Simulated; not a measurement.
Crystal: ZnCdSeS.

```
Cd Se Zn S
1.0
     4.10752    0.00000    0.00000
    -2.05376    3.55722    0.00000
     0.00000    0.00000    6.82765
Cd Se Zn S
1 1 1 1
Cartesian
  0.0000 0.0000 3.5297
  0.0000 2.3715 2.4140
  0.0000 2.3715 6.7560
  0.0000 0.0000 6.0900
```

The cell comes from a database or a generator and needn't be the stable form of this composition.

Base run:

```yaml
Program: an electronic-structure code
Functional: PBEsol
Potentials_or_basis: all-electron LAPW, scalar-relativistic
Cutoff: 277 eV (chosen from the basis error)
Basis_error_allowed: 0.002 eV/atom
k_mesh: 8 × 8 × 4
Occupations: fermi-dirac, width 0.05 eV
Spin: no spin polarisation
```

Its results: band gap on the k mesh 0.48 eV, direct; pressure -3.3 GPa; largest force 0.060 eV/Å.

The run is repeated on the same cell with these changes: functional from PBEsol to r2SCAN. What comes out?

Band gap on the k mesh 1.07 eV, direct; pressure -2.2 GPa; largest force 0.087 eV/Å.

r2SCAN gives the wider gap, since meta-GGAs in the generalised Kohn-Sham scheme recover part of the derivative discontinuity.

Wall time of the runs with 4 atoms in the input: PBEsol band structure, 4.4 min; r2SCAN band structure, 5.2 min. They ran on 2 threads of Intel Xeon at 2.5 GHz (Skylake/Cascade Lake). Each time covers all that its run computed. The hosts were shared, so the times are rough. The program was a development build.
